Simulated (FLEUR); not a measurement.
# Cu (Fm-3m) in FLEUR: further runs

Runs on Cu. Level: RPBE. Tasks: band structure, equation of state.

Program: FLEUR MaX-R8.1 (patched build s14). These are calculated values, not measurements. Logs are shortened: lines on timing, memory, paths and dates and some standing lists are left out, and cuts for length are marked.

## (1) Starting point

It takes space group Fm-3m (No. 225, cubic). The conventional cell has a = 3.615 Å, b = 3.615 Å, c = 3.615 Å, α = 90.00°, β = 90.00°, γ = 90.00°. Around Cu (site symmetry m-3m) lie 12 Cu at 2.56 Å.

## (2) Band structure, RPBE

inp.xml reads:

```xml
<?xml version="1.0" encoding="UTF-8" standalone="no"?>
<fleurInput fleurInputVersion="0.39">
   <comment>
      Cu                                                                                                  
   </comment>
   <calculationSetup>
      <cutoffs Kmax="3.84" Gmax="11.9" GmaxXC="11.9" numbands="0"/>
      <scfLoop itmax="60" minDistance="0.00001" maxIterBroyd="15" imix="Anderson" alpha="0.05" precondParam="0.0" spinf="2.0"/>
      <coreElectrons ctail="T" frcor="F" kcrel="0" coretail_lmax="0"/>
      <xcFunctional name="Rpbe" relativisticCorrections="F"/>
      <magnetism jspins="1"/>
      <soc l_soc="F" theta="0.0" phi="0.0" spav="F"/>
      <expertModes spex="0" secvar="F"/>
      <geometryOptimization l_f="F" forcealpha="1.0" forcemix="BFGS" epsdisp="0.00001" epsforce="0.00001"/>
      <ldaU l_linMix="F" mixParam="0.05" spinf="1.0"/>
   </calculationSetup>
   <cell>
      <bzIntegration valenceElectrons="19.0" mode="hist" fermiSmearingEnergy="0.00183747">
         <kPointListSelection listName="default-1"/>
         <!-- k-points included here -->
         <xi:include xmlns:xi="http://www.w3.org/2001/XInclude" href="kpts.xml"> </xi:include>
      </bzIntegration>
      <!-- symmetry operations included here -->
      <xi:include xmlns:xi="http://www.w3.org/2001/XInclude" href="sym.xml"> </xi:include>
      <bulkLattice scale="1.0">
         <bravaisMatrix>
            <row-1>    0.0000000000000000     3.4156799702145002     3.4156799702145002</row-1>
            <row-2>    3.4156799702145002     0.0000000000000000     3.4156799702145002</row-2>
            <row-3>    3.4156799702145002     3.4156799702145002     0.0000000000000000</row-3>
         </bravaisMatrix>
      </bulkLattice>
   </cell>
   <atomSpecies>
      <species name="Copper (Cu)" element="Cu" atomicNumber="29">
         <mtSphere radius="2.24" gridPoints="741" logIncrement="0.017"/>
         <atomicCutoffs lmax="9" lnonsphr="7"/>
         <electronConfig flipSpins="F">
            <coreConfig>(1s1/2) (2s1/2) (2p1/2) (2p3/2)</coreConfig>
            <valenceConfig>(3s1/2) (3p1/2) (3p3/2) (4s1/2) (3d3/2) (3d5/2)</valenceConfig>
            <stateOccupation state="(4s1/2)" spinUp="0.500000" spinDown="0.500000"/>
         </electronConfig>
         <energyParameters s="4" p="4" d="3" f="4"/>
         <lo type="SCLO" l="0" n="3" eDeriv="0"/>
         <lo type="SCLO" l="1" n="3" eDeriv="0"/>
         <lo type="SCLO" l="1" n="3" eDeriv="1"/>
         <lo type="SCLO" l="2" n="3" eDeriv="2"/>
         <lo type="SCLO" l="3" n="4" eDeriv="2"/>
      </species>
   </atomSpecies>
   <atomGroups>
      <atomGroup species="Copper (Cu)">
         <relPos label="                   1">.0000000000 .0000000000 .0000000000</relPos>
         <force calculate="T" relaxXYZ="TTT"/>
      </atomGroup>
   </atomGroups>
   <output dos="F" band="F" slice="F">
      <checks vchk="F" cdinf="F"/>
      <bandDOS minEnergy="-.5*Htr" maxEnergy="0.5*Htr" sigma="0.015" storeEVData="T"/>
      <vacuumDOS vacdos="F" integ="F" star="F" nstars="0" locx1="0.0" locy1="0.0" locx2="0.0" locy2="0.0" nstm="0" tworkf="0.0"/>
      <unfoldingBand unfoldBand="F" supercellX="1" supercellY="1" supercellZ="1"/>
      <plotting iplot="0" polar="F">
         <plot TwoD="T" vec1="  1.0  0.0  0.0" vec2="  0.0  1.0  0.0" vec3="  0.0  0.0  1.0" zero="  0.0  0.0  0.0" file="plot"/>
      </plotting>
      <chargeDensitySlicing numkpt="0" minEigenval="0.0" maxEigenval="0.0" nnne="0" pallst="F"/>
      <specialOutput eonly="F"/>
      <magneticCircularDichroism mcd="F" energyLo="-10.0" energyUp="0.0"/>
   </output>
  <!-- We include the file relax.xml here to enable relaxations (see documentation) -->
  <xi:include xmlns:xi="http://www.w3.org/2001/XInclude" href="relax.xml"> <xi:fallback/> </xi:include>
</fleurInput>
```

crystal.txt reads:

```
Cu
&input cartesian=F /
0.0000000000  1.8075000000  1.8075000000
1.8075000000  0.0000000000  1.8075000000
1.8075000000  1.8075000000  0.0000000000
1.8897261246
1.0 1.0 1.0

1
29 0.0000000000  0.0000000000  0.0000000000

&kpt div1=13 div2=13 div3=13 gamma=T /
```

inp.xml (bands) reads:

```
<?xml version="1.0" encoding="UTF-8" standalone="no"?>
<fleurInput fleurInputVersion="0.39">
   <comment>
      Cu                                                                                                  
   </comment>
   <calculationSetup>
      <cutoffs Kmax="3.84" Gmax="11.9" GmaxXC="11.9" numbands="0"/>
      <scfLoop itmax="60" minDistance="0.00001" maxIterBroyd="15" imix="Anderson" alpha="0.05" precondParam="0.0" spinf="2.0"/>
      <coreElectrons ctail="T" frcor="F" kcrel="0" coretail_lmax="0"/>
      <xcFunctional name="Rpbe" relativisticCorrections="F"/>
      <magnetism jspins="1"/>
      <soc l_soc="F" theta="0.0" phi="0.0" spav="F"/>
      <expertModes spex="0" secvar="F"/>
      <geometryOptimization l_f="F" forcealpha="1.0" forcemix="BFGS" epsdisp="0.00001" epsforce="0.00001"/>
      <ldaU l_linMix="F" mixParam="0.05" spinf="1.0"/>
   </calculationSetup>
   <cell>
      <bzIntegration valenceElectrons="19.0" mode="hist" fermiSmearingEnergy="0.00183747">
         <kPointListSelection listName="path-1"/>
         <!-- k-points included here -->
         <xi:include xmlns:xi="http://www.w3.org/2001/XInclude" href="kpts.xml"> </xi:include>
      </bzIntegration>
      <!-- symmetry operations included here -->
      <xi:include xmlns:xi="http://www.w3.org/2001/XInclude" href="sym.xml"> </xi:include>
      <bulkLattice scale="1.0">
         <bravaisMatrix>
            <row-1>    0.0000000000000000     3.4156799702145002     3.4156799702145002</row-1>
            <row-2>    3.4156799702145002     0.0000000000000000     3.4156799702145002</row-2>
            <row-3>    3.4156799702145002     3.4156799702145002     0.0000000000000000</row-3>
         </bravaisMatrix>
      </bulkLattice>
   </cell>
   <atomSpecies>
      <species name="Copper (Cu)" element="Cu" atomicNumber="29">
         <mtSphere radius="2.24" gridPoints="741" logIncrement="0.017"/>
         <atomicCutoffs lmax="9" lnonsphr="7"/>
         <electronConfig flipSpins="F">
            <coreConfig>(1s1/2) (2s1/2) (2p1/2) (2p3/2)</coreConfig>
            <valenceConfig>(3s1/2) (3p1/2) (3p3/2) (4s1/2) (3d3/2) (3d5/2)</valenceConfig>
            <stateOccupation state="(4s1/2)" spinUp="0.500000" spinDown="0.500000"/>
         </electronConfig>
         <energyParameters s="4" p="4" d="3" f="4"/>
         <lo type="SCLO" l="0" n="3" eDeriv="0"/>
         <lo type="SCLO" l="1" n="3" eDeriv="0"/>
         <lo type="SCLO" l="1" n="3" eDeriv="1"/>
         <lo type="SCLO" l="2" n="3" eDeriv="2"/>
         <lo type="SCLO" l="3" n="4" eDeriv="2"/>
      </species>
   </atomSpecies>
   <atomGroups>
      <atomGroup species="Copper (Cu)">
         <relPos label="                   1">.0000000000 .0000000000 .0000000000</relPos>
         <force calculate="T" relaxXYZ="TTT"/>
      </atomGroup>
   </atomGroups>
   <output dos="F" band="T" slice="F">
      <checks vchk="F" cdinf="F"/>
      <bandDOS minEnergy="-.5*Htr" maxEnergy="0.5*Htr" sigma="0.015" storeEVData="T"/>
      <vacuumDOS vacdos="F" integ="F" star="F" nstars="0" locx1="0.0" locy1="0.0" locx2="0.0" locy2="0.0" nstm="0" tworkf="0.0"/>
      <unfoldingBand unfoldBand="F" supercellX="1" supercellY="1" supercellZ="1"/>
      <plotting iplot="0" polar="F">
         <plot TwoD="T" vec1="  1.0  0.0  0.0" vec2="  0.0  1.0  0.0" vec3="  0.0  0.0  1.0" zero="  0.0  0.0  0.0" file="plot"/>
      </plotting>
      <chargeDensitySlicing numkpt="0" minEigenval="0.0" maxEigenval="0.0" nnne="0" pallst="F"/>
      <specialOutput eonly="F"/>
      <magneticCircularDichroism mcd="F" energyLo="-10.0" energyUp="0.0"/>
   </output>
  <!-- We include the file relax.xml here to enable relaxations (see documentation) -->
  <xi:include xmlns:xi="http://www.w3.org/2001/XInclude" href="relax.xml"> <xi:fallback/> </xi:include>
</fleurInput>
```

Potentials or basis: all-electron, FLAPW.

The run is started by

```console
inpgen -f crystal.txt -profile fastHighL
# inp.xml edited to the form shown
fleur
fleur   # second run, on inp.xml (bands)
```

Log:

```text
Welcome to FLEUR        (www.flapw.de)
      MaX-Release 8.1          (www.max-centre.eu)

 ========== k-point set info ==========
 Selected k-point list: default-1
 k-point list type: mesh
 13 x 13 x 13
 Number of k points: 84

 ------------Calculation Setup---------------------------
 Number of OMP-threads    :            1
 Number of basis functions:          116
 Approximate size of matrices (H+S) per k-point:         0.000 GB
 --------------------------------------------------------
 Iteration:     1   Distance:      37.66257938 me/bohr^3
 Iteration:     2   Distance:      27.90512776 me/bohr^3
 Iteration:     3   Distance:       8.04222225 me/bohr^3
 Iteration:     4   Distance:       9.51701345 me/bohr^3
 Iteration:     5   Distance:       1.34549156 me/bohr^3
 Iteration:     6   Distance:       1.44112579 me/bohr^3
 Iteration:     7   Distance:       0.12948333 me/bohr^3
 Iteration:     8   Distance:       0.13956106 me/bohr^3
 Iteration:     9   Distance:       0.01100335 me/bohr^3
 Iteration:    10   Distance:       0.00392805 me/bohr^3
 Iteration:    11   Distance:       0.00143281 me/bohr^3
 Iteration:    12   Distance:       0.00007135 me/bohr^3
 Iteration:    13   Distance:       0.00007154 me/bohr^3
 Iteration:    14   Distance:       0.00000492 me/bohr^3

 ********************************************************************
 Run finished successfully
 Stop message:
   all done
 ********************************************************************
```

output (bands):

```text
Welcome to FLEUR        (www.flapw.de)
      MaX-Release 8.1          (www.max-centre.eu)

 ========== k-point set info ==========
 Selected k-point list: path-1
 k-point list type: path
 Number of k points: 60

 ------------Calculation Setup---------------------------
 Number of OMP-threads    :            1
 Number of basis functions:          119
 Approximate size of matrices (H+S) per k-point:         0.000 GB
 --------------------------------------------------------
 Fermi energy correction for insulators:
 No automatic correction of the Fermi energy has been performed.

 Note: Band structure data (together with different weights) is also stored in the banddos.hdf file.
       A convenient way of extracting and plotting the data from that file is by making use of the

 ********************************************************************
 Run finished successfully
 Stop message:
   Charge density postprocessing done.
 ********************************************************************
```

out.xml (last iteration):

```text
<iteration numberForCurrentRun="   14" overallNumber="   14">
         <energyParameters units="Htr">
            <atomicEP atomType="1" spin="1" branch="4s" branchLowest="-3.83" branchHighest="1.67" value="0.1670994232"/>
            <atomicEP atomType="1" spin="1" branch="4p" branchLowest="-2.25" branchHighest="2.30" value="0.3143513763"/>
            <atomicEP atomType="1" spin="1" branch="3d" branchLowest="-9.99" branchHighest="0.31" value="0.2173096972"/>
            <atomicEP atomType="1" spin="1" branch="4f" branchLowest="-9.99" branchHighest="3.80" value="0.6389201783"/>
            <loAtomicEP atomType="1" spin="1" branch="3s" branchLowest="-38.65" branchHighest="-3.83" value="-3.8353625487"/>
            <loAtomicEP atomType="1" spin="1" branch="3p" branchLowest="-33.27" branchHighest="-2.25" value="-2.2621091523"/>
            <loAtomicEP atomType="1" spin="1" branch="3p" branchLowest="-33.27" branchHighest="-2.25" value="-2.2621091523"/>
            <loAtomicEP atomType="1" spin="1" branch="3d" branchLowest="-9.99" branchHighest="0.31" value="0.2134263921"/>
            <loAtomicEP atomType="1" spin="1" branch="4f" branchLowest="-9.99" branchHighest="3.80" value="0.6389189707"/>
         </energyParameters>
         <eigenvalues>
            <eigenvaluesAt spin="1" ikpt="1" k_x="0.00000000" k_y="0.00000000" k_z="0.00000000">
                      -3.8358566427       -2.2593733396       -2.2593733396       -2.2593733396       -0.0321445180
                       0.2074919659        0.2074919659        0.2074919659        0.2379287781        0.2379287781
                       1.1396697810        1.2430356997        1.2430356997        1.2430356997        1.3301018273
            </eigenvaluesAt>
            <eigenvaluesAt spin="1" ikpt="2" k_x="0.00000000" k_y="0.00000000" k_z="0.07692308">
                      -3.8358283413       -2.2595952538       -2.2594063965       -2.2594063965       -0.0242373347
                       0.2057859510        0.2089732380        0.2089732380        0.2373650194        0.2373650194
                       1.0888054548        1.1773088745        1.2195476285        1.2195476285        1.3645889655
            </eigenvaluesAt>
            <eigenvaluesAt spin="1" ikpt="3" k_x="0.00000000" k_y="0.00000000" k_z="0.15384615">
                      -3.8357501667       -2.2602145846       -2.2594978551       -2.2594978551       -0.0010406327
                       0.2014869567        0.2121698692        0.2121698692        0.2368412457        0.2368412457
                       0.9488573591        1.1594399060        1.1853741799        1.1853741799        1.3982277258
            </eigenvaluesAt>
            <eigenvaluesAt spin="1" ikpt="4" k_x="0.00000000" k_y="0.00000000" k_z="0.23076923">
                      -3.8356395008       -2.2610828495       -2.2596295549       -2.2596295549        0.0353953182
                       0.1975805198        0.2134681300        0.2134681300        0.2395751724        0.2395751724
                       0.8051939397        1.1415105356        1.1584076784        1.1584076784        1.3769632502
            </eigenvaluesAt>
         </eigenvalues>
         <bandgap value="0.0339418850" units="eV"/>
         <sumValenceSingleParticleEnergies value="-18.9707792331" units="Htr"/>
         <FermiEnergy value="0.3216995199" units="Htr"/>
         <valenceDensity>
            <mtCharges spin="1">
               <mtCharge atomType="1" total="17.9110853" s="2.4214272" p="6.3522129" d="9.1167153" f="0.0160994"/>
            </mtCharges>
            <spinDependentCharge spin="1" total="19.0000000" interstitial="1.0889147" mtSpheres="17.9110853"/>
            <totalCharge value="19.0000000000"/>
         </valenceDensity>
         <coreStates atomType="     1" atomicNumber=" 29" spin="1" kinEnergy="   1464.6448462307" eigValSum="   -926.6356303538" lostElectrons=" 0.000000">
            <state n="1" l="0" j="0.5" energy="-324.8285291259" weight="1.0000000000"/>
            <state n="2" l="0" j="0.5" energy="-38.6469749420" weight="1.0000000000"/>
            <state n="2" l="1" j="0.5" energy="-33.7825219318" weight="1.0000000000"/>
            <state n="2" l="1" j="1.5" energy="-33.0298945886" weight="2.0000000000"/>
         </coreStates>
         <allElectronCharges>
            <spinDependentCharge spin="1" total="29.0000000" interstitial="1.0889147" mtSpheres="27.9110853"/>
            <totalCharge value="29.0000000001"/>
         </allElectronCharges>
         <totalEnergy                                    value="    -1655.2215929619" units="Htr">
            <sumOfEigenvalues                            value="     -945.6064095869">
               <coreElectrons value="-926.6356303538"/>
               <valenceElectrons value="-18.9707792331"/>
            </sumOfEigenvalues>
            <densityCoulombPotentialIntegral value="-2542.5153930141"/>
            <densityEffectivePotentialIntegral value="-2629.8680346649"/>
            <chargeDenXCDenIntegral value="-67.8515111162"/>
            <FockExchangeEnergyValence value="0.0000000000"/>
            <FockExchangeEnergyCore value="0.0000000000"/>
            <atomTypeDependentContributions atomType="1">
               <electronNucleiInteractionDifferentMTs value="1989.2777017716"/>
               <MadelungTerm value="-11.0963086450"/>
            </atomTypeDependentContributions>
            <tkbTimesEntropy value="0.0001021596"/>
            <freeEnergy value="-1655.2216951215"/>
            <extrapolationTo0K value="-1655.2216440417"/>
         </totalEnergy>
         <densityConvergence units="me/bohr^3">
            <chargeDensity spin="1" distance="0.0000049215"/>
         </densityConvergence>
      </iteration>
```

It took 5.1 s on 1 thread of Intel Xeon 6985P-C at 2.30GHz (Granite Rapids), shared host; peak memory 0.04 GiB.

What came out:

```
Free energy                                           : -45040.8769 eV
Band gap along the path                               : none (metal or under the smearing width)
Valence electrons inside the program's atomic spheres : Cu 17.91 (radii Cu 2.24 bohr)
```

Levels at the corners of the path, in eV from the Fermi level:
| point | band 5 | band 6 | band 7 | band 8 | band 9 | band 10 | band 11 | band 12 | band 13 | band 14 |
| --- | --- | --- | --- | --- | --- | --- | --- | --- | --- | --- |
| Γ | -9.63 | -3.11 | -3.11 | -3.11 | -2.28 | -2.28 | 22.26 | 25.07 | 25.07 | 25.07 |
| X | -5.02 | -4.53 | -1.73 | -1.56 | -1.56 | 1.20 | 6.93 | 12.86 | 12.86 | 17.25 |
| W | -4.27 | -3.65 | -3.65 | -2.33 | -1.56 | 5.96 | 5.96 | 8.04 | 8.67 | 27.98 |
| K | -4.42 | -4.19 | -2.88 | -2.15 | -1.76 | 4.08 | 5.50 | 7.66 | 14.95 | 19.04 |
| Γ | -9.63 | -3.11 | -3.11 | -3.11 | -2.28 | -2.28 | 22.26 | 25.07 | 25.07 | 25.07 |
| L | -5.23 | -3.15 | -3.15 | -1.71 | -1.71 | -1.31 | 3.61 | 20.76 | 21.93 | 21.93 |
| U | -4.42 | -4.19 | -2.88 | -2.15 | -1.76 | 4.08 | 5.50 | 7.66 | 14.95 | 19.04 |
| W | -4.27 | -3.65 | -3.65 | -2.33 | -1.56 | 5.96 | 5.96 | 8.04 | 8.67 | 27.98 |
| L | -5.23 | -3.15 | -3.15 | -1.71 | -1.71 | -1.31 | 3.61 | 20.76 | 21.93 | 21.93 |
| K | -4.42 | -4.19 | -2.88 | -2.15 | -1.76 | 4.08 | 5.50 | 7.66 | 14.95 | 19.04 |
| U | -4.42 | -4.19 | -2.88 | -2.15 | -1.76 | 4.08 | 5.50 | 7.66 | 14.95 | 19.04 |
| X | -5.02 | -4.53 | -1.73 | -1.56 | -1.56 | 1.20 | 6.93 | 12.86 | 12.86 | 17.25 |

Core levels (eV from the Fermi level):
```tsv
atom	levels
1 Cu	1s1/2 -8847.8, 2s1/2 -1060.4, 2p1/2 -928.0, 2p3/2 -907.5
```

## (3) Equation of state, RPBE, 11.10 Å³/atom (volume scaled by 0.94)

inp.xml, as its differences from that of step 2:

```diff
@@ -6,3 +6,3 @@
    <calculationSetup>
-      <cutoffs Kmax="3.84" Gmax="11.9" GmaxXC="11.9" numbands="0"/>
+      <cutoffs Kmax="3.93" Gmax="12.2" GmaxXC="12.2" numbands="0"/>
       <scfLoop itmax="60" minDistance="0.00001" maxIterBroyd="15" imix="Anderson" alpha="0.05" precondParam="0.0" spinf="2.0"/>
@@ -24,3 +24,3 @@
       <xi:include xmlns:xi="http://www.w3.org/2001/XInclude" href="sym.xml"> </xi:include>
-      <bulkLattice scale="1.0">
+      <bulkLattice scale="0.9795861087">
          <bravaisMatrix>
@@ -34,3 +34,3 @@
       <species name="Copper (Cu)" element="Cu" atomicNumber="29">
-         <mtSphere radius="2.24" gridPoints="741" logIncrement="0.017"/>
+         <mtSphere radius="2.19" gridPoints="741" logIncrement="0.017"/>
          <atomicCutoffs lmax="9" lnonsphr="7"/>
```

Potentials or basis: all-electron, FLAPW.

The run is started by

```console
inpgen -f crystal.txt -profile fastHighL
# inp.xml edited to the form shown
fleur
```

It took 5.2 s on 1 thread of Intel Xeon 6985P-C at 2.30GHz (Granite Rapids), shared host; peak memory 0.09 GiB.

Results (log left out):

| Quantity | Value |
| --- | --- |
| Free energy | -45040.8217 eV |
| Band gap on the k mesh | none (metal or under the smearing width) |
| Valence electrons inside the program's atomic spheres | Cu 17.86 (radii Cu 2.19 bohr) |

## (4) Equation of state, RPBE, 11.34 Å³/atom (volume scaled by 0.96)

inp.xml, as its differences from that of step 3:

```diff
@@ -24,3 +24,3 @@
       <xi:include xmlns:xi="http://www.w3.org/2001/XInclude" href="sym.xml"> </xi:include>
-      <bulkLattice scale="0.9795861087">
+      <bulkLattice scale="0.9864848297">
          <bravaisMatrix>
```

The run is started by

```console
inpgen -f crystal.txt -profile fastHighL
# inp.xml edited to the form shown
fleur
```

It took 4.9 s on 1 thread of Intel Xeon 6985P-C at 2.30GHz (Granite Rapids), shared host; peak memory 0.09 GiB.

Results (log left out):

```
Free energy                                           : -45040.8441 eV
Band gap on the k mesh                                : none (metal or under the smearing width)
Valence electrons inside the program's atomic spheres : Cu 17.83 (radii Cu 2.19 bohr)
```

(Part 1 of 2 ends here.)
